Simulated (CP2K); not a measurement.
Runs of CP2K 2026.2 on NbB2. The structure is hexagonal, space group P6/mmm (No. 191). Conventional cell: a = 3.086 Å, b = 3.086 Å, c = 3.306 Å, α = 90.00°, β = 90.00°, γ = 120.00°. Nb (site symmetry 6/mmm) has 12 B at 2.43 Å as nearest neighbours. Around B (site symmetry -6m2) lie 3 B at 1.78 Å. 

```csv
potentials or basis,gap on the mesh (eV),pressure (GPa)
"POTENTIAL_UZH Nb GTH-SCAN-q13, B GTH-SCAN-q3; DZVP-MOLOPT-SR-GTH basis",none,6.3
"GTH_POTENTIALS Nb GTH-PADE-q13, B GTH-PADE-q3; DZVP-MOLOPT-SR-GTH basis",none,-5.0
"GTH_POTENTIALS Nb GTH-PBE-q13, B GTH-BLYP-q3; DZVP-MOLOPT-SR-GTH basis",none,(a)
"POTENTIAL_UZH Nb GTH-PBE0-q13, B GTH-PBE0-q3; DZVP-MOLOPT-SR-GTH basis",none,7.5
"GTH_POTENTIALS Nb GTH-PBE-q13, B GTH-PBE-q3; DZVP-MOLOPT-SR-GTH basis",none,(b)
```

Alike in all rows: task single point; level PBE; no spin polarisation; cell as given; k mesh 10 × 10 × 8; smearing fermi-dirac 0.05 eV.

Question: Estimate the missing entries.

Answer: (a) 5.5; (b) 5.9.

Caveats: the basis of atomic orbitals isn't converged, which shifts pressures, moduli and gaps; the potentials were made for another functional, which shifts forces and pressure (some runs).

A k mesh can miss the band edges, and the runs leave out spin-orbit coupling on Nb.

A gap of «none» marks a metal or a gap under the smearing width.

Timing: 5 timed runs behind this (PBE single point; inputs of 3 atoms) took 2.5 to 2.6 min of wall time each (median 2.5 min), on one thread of Arm Neoverse V1. Launch command: `OMP_NUM_THREADS=1 cp2k.psmp -i nbb2_scf.inp -o nbb2_scf.out`. The hosts were shared with other jobs.
